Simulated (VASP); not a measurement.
Ti3AlC:

```
CELL_PARAMETERS angstrom
4.16994 0.00000 0.00000
0.00000 4.16994 0.00000
0.00000 0.00000 4.16994
ATOMIC_POSITIONS crystal
Ti 0.00000 0.50000 0.50000
Ti 0.50000 0.00000 0.50000
Ti 0.50000 0.50000 0.00000
Al 0.00000 0.00000 0.00000
C 0.50000 0.50000 0.50000
```

The cell comes from a database or a generator and needn't be the stable form of this composition.

* Program: VASP 6.6.1
* Task: single point
* Functional: PBE
* Potentials or basis: VASP PAW PBE potentials, release 64 (Ti_sv, Al, C)
* Cutoff: 520 eV
* k mesh: 7 × 7 × 7
* Occupations: fermi-dirac, width 0.05 eV
* Spin: no spin polarisation

On this cell: pressure 1.1 GPa; largest force zero by symmetry; band gap on the k mesh none (metal or under the smearing width).

The same run follows on a disturbed copy (atoms moved at random, drawn with an rms of 0.05 Å):

```
Ti Al C
1.0
     4.16994    0.00000    0.00000
     0.00000    4.16994    0.00000
     0.00000    0.00000    4.16994
Ti Al C
3 1 1
Direct
  0.00089 0.49444 0.49544
  0.49779 0.99429 0.49271
  0.50207 0.51157 0.99562
  0.01229 0.99319 0.98895
  0.49832 0.50353 0.50411
```

**Question.** What changes?

**Answer.** The energy (extrapolated to zero smearing) moves by +12.1 meV/atom; pressure 1.4 GPa; largest force 0.983 eV/Å; band gap on the k mesh none (metal or under the smearing width).

Forces in eV/Å, atoms in the order of the input:
```
Ti  -0.176  0.234 -0.105
Ti   0.207  0.855  0.029
Ti  -0.001 -0.615  0.508
Al  -0.305  0.222  0.206
C    0.275 -0.696 -0.638
```

Stress tensor (GPa, compression positive):
```
 1.26 -0.10  0.02
-0.10  1.45  0.02
 0.02  0.02  1.35
```

Time and hardware: of two timed runs behind this (PBE single point; inputs of 5 atoms), the shorter needed 63 s of wall time and the longer 8.9 min, on one MPI rank of AMD EPYC 7R13 (Zen 3). Launch command: `mpirun -np 1 vasp_std > vasp.out`. The hosts were shared with other jobs.
